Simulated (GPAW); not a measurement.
The system is MgB2.

```
Mg B
1.0
     3.08500    0.00000    0.00000
    -1.54250    2.67169    0.00000
     0.00000    0.00000    3.52300
Mg B
1 2
Direct
  0.00000 0.00000 0.00000
  0.66667 0.33333 0.50000
  0.33333 0.66667 0.50000
```

```yaml
Program: GPAW 26.7.0
Task: relaxation of cell and atoms
Functional: revPBE
Dispersion: D3(BJ)
Potentials_or_basis: the program's PAW data sets (release 1.2.1) made for this functional
Cutoff: 800 eV
Basis: pw
k_mesh: 10 × 10 × 8
Occupations: fermi-dirac, width 0.05 eV
Spin: no spin polarisation
```

At the start: pressure -7.9 GPa; volume 9.68 Å³/atom.

Q: How do energy, volume and symmetry change on relaxing?

A: Over 24 steps the energy falls by 13.2 meV/atom and the volume is 9.16 Å³/atom (-5.4 %); space group P6/mmm (No. 191, to 0.05 Å).

The path:
```tsv
step	energy change (eV)	largest force (eV/Å)	pressure (GPa)	volume (Å³)
1	0.0000	0.0000	-7.87	29.04
2	-0.0063	0.0000	-7.23	28.90
3	-0.0167	0.0000	-5.97	28.64
4	-0.0276	0.0000	-4.16	28.28
5	-0.0353	0.0000	-1.90	27.85
6	-0.0371	0.0000	0.60	27.41
7	-0.0372	0.0000	0.58	27.42
8	-0.0373	0.0000	0.54	27.42
9	-0.0375	0.0000	0.48	27.43
10	-0.0377	0.0000	0.41	27.44
11	-0.0380	0.0000	0.32	27.45
12	-0.0382	0.0000	0.22	27.46
13	-0.0385	0.0000	0.11	27.47
14	-0.0388	0.0000	-0.01	27.48
15	-0.0391	0.0000	-0.14	27.49
16	-0.0394	0.0000	-0.27	27.50
17	-0.0396	0.0000	-0.37	27.51
18	-0.0397	0.0000	-0.41	27.50
19	-0.0397	0.0000	-0.40	27.50
20	-0.0397	0.0000	-0.39	27.50
21	-0.0397	0.0000	-0.37	27.49
22	-0.0397	0.0000	-0.34	27.49
23	-0.0397	0.0000	-0.31	27.48
24	-0.0397	0.0000	-0.28	27.48
```

Final structure:
```xyz
3
Lattice="3.0438 0.0000 0.0000 -1.5219 2.6360 0.0000 0.0000 0.0000 3.4246" Properties=species:S:1:pos:R:3 pbc="T T T"
Mg    0.0000    0.0000    0.0000
B     1.5219    0.8787    1.7123
B     0.0000    1.7574    1.7123
```

Caveat: the real-space grid changes only in steps as the cell moves; pairwise dispersion overbinds metals, which lowers pressure and volume.

Cost: the revPBE+D3(BJ) cell relaxation behind this (3 atoms in its input) took 5.8 min of wall time on one thread of Intel Xeon at 2.7 GHz. The host was shared with other jobs, which can slow a run.
